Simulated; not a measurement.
## What DFT gives for ScGa6Fe6

```
CELL_PARAMETERS angstrom
-4.22867 4.31996 2.51233
4.22867 -4.31996 2.51233
4.22867 4.31996 -2.51233
ATOMIC_POSITIONS crystal
Fe 0.50000 0.25700 0.75700
Fe 0.50000 0.74300 0.24300
Ga 0.33500 0.50000 0.83500
Ga 0.66500 0.50000 0.16500
Ga 0.00000 0.33600 0.33600
Ga 0.00000 0.66400 0.66400
Sc 0.00000 0.00000 0.00000
Ga 0.34500 0.00000 0.34500
Ga 0.65500 0.00000 0.65500
Fe 0.50000 0.50000 0.50000
Fe 0.00000 0.00000 0.50000
Fe 0.50000 0.00000 0.00000
Fe 0.00000 0.50000 0.00000
```

Level: r2SCAN, no spin polarisation; 500 eV; 6×6×6 Γ-centred mesh; fermi-dirac occupations (width 0.1 eV); the program, fixed geometry.

Problem. Describe some of the short contacts.

Solution. Fe–Fe at 2.50 Å: least valence density 0.36 e/Å³ and ELF 0.32 there. Fe–Ga at 2.50 Å: least valence density 0.34 e/Å³ and ELF 0.33 there. Ga–Ga at 2.68 Å: least valence density 0.27 e/Å³ and ELF 0.45 there. Both are smooth PAW fields, read partly inside the augmentation spheres.

Problem. Where is the largest force?

Solution. The largest is on Ga3 (and as large on other atoms): 0.60 eV/Å, components (0.00, -0.60, 0.00). It makes 125° with the line to a nearest neighbour, Fe1 at 2.50 Å.

Problem. Is the cell too large or too small?

Solution. The pressure is -11.8 GPa (compression positive), so with the atoms held at these fractions the cell would first shrink. The principal stresses -13.7, -11.3, -10.6 GPa differ, so its shape would change too.

Problem. What happens at the Fermi level?

Solution. It is a metal, with about 25 states/eV a cell as the mean within 0.25 eV of the Fermi level, mostly Fe d (90 %).

Origin: a database entry at a rescaled volume. Caveats: no spin polarisation, so a magnetic state may lie lower; atoms or cell far from equilibrium.

Run time: the run behind this (13 atoms in its input) took 89 s on one thread of AMD EPYC 9R45 (Zen 5), with a peak memory of 1.8 GiB. The command was `dft run input.yaml --threads 1 --pin off --max-ram 2560MiB --backend cpu --events-out ev --progress --plain --runs-dir out`. The host was shared, and the program was a development build.
